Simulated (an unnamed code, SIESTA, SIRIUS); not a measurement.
## CaHCl: programs and potentials compared

```
Ca Cl H
1.0
     3.85100    0.00000    0.00000
     0.00000    3.85100    0.00000
     0.00000    0.00000    6.86100
Ca Cl H
2 2 2
Direct
  0.50000 0.00000 0.85400
  0.00000 0.50000 0.14600
  0.50000 0.00000 0.30500
  0.00000 0.50000 0.69500
  0.50000 0.50000 0.00000
  0.00000 0.00000 0.00000
```

Alike in all runs: task band structure; functional PBEsol; k mesh 7 × 7 × 4; occupations fermi-dirac, width 0.05 eV; no spin polarisation; no spin-orbit coupling. Pressure is positive in compression and, in plane waves, holds the error of the finite cutoff. Gaps are the smaller of the mesh's and the band path's.

```
                                                                                                           program and potentials  plane-wave cutoff (eV)         notes  band gap (eV)  pressure (GPa)  largest force (eV/Å)
                                                                                    SIRIUS, all-electron FP-LAPW, apw+lo standard                       -             -           4.19               -                 1.107
                                                                                  unnamed, all-electron LAPW, scalar-relativistic                       -             -           4.19            1.59                 1.105
SIESTA, files PseudoDojo sr-pbesol-0.4.1-standard, DZP (energy shift 0.003 Ry; two zetas on semicore shells; d shell added on Ca)                       -  atomic basis           4.23            1.53                 1.137
```

Force on atom 1 (Ca), eV/Å:

```json
{"program and potentials": "SIRIUS, all-electron FP-LAPW, apw+lo standard", "x": "0.000", "y": "0.000", "z": "-1.107"}
{"program and potentials": "unnamed code, all-electron LAPW, scalar-relativistic", "x": "0.000", "y": "0.000", "z": "-1.105"}
{"program and potentials": "SIESTA, files PseudoDojo sr-pbesol-0.4.1-standard, DZP (energy shift 0.003 Ry; two zetas on semicore shells; d shell added on Ca)", "x": "0.000", "y": "0.000", "z": "-1.137"}
```

The band gap spans 4.19 (unnamed code, all-electron LAPW, scalar-relativistic) to 4.23 eV (SIESTA, files PseudoDojo sr-pbesol-0.4.1-standard, DZP (energy shift 0.003 Ry; two zetas on semicore shells; d shell added on Ca)), with all-electron results at 4.19. The pressure spans 1.53 (SIESTA, files PseudoDojo sr-pbesol-0.4.1-standard, DZP (energy shift 0.003 Ry; two zetas on semicore shells; d shell added on Ca)) to 1.59 GPa (unnamed code, all-electron LAPW, scalar-relativistic), with all-electron results at 1.59. The atoms of the given cell lie far from their minimum at this level. Rows in atomic bases carry the error of their basis and grid, which can be large.

The functional is the same throughout but for its coding, so the spread measures potentials, basis and numerics; runs on potential files found faulty are left out.

Wall times with 6 atoms in the input: PBEsol band structure in the unnamed code, 14 s on 4 threads of Intel Xeon at 2.5 GHz (Skylake/Cascade Lake). Time covers all that its run computed. The hosts were shared with other jobs. The unnamed code was a development build.
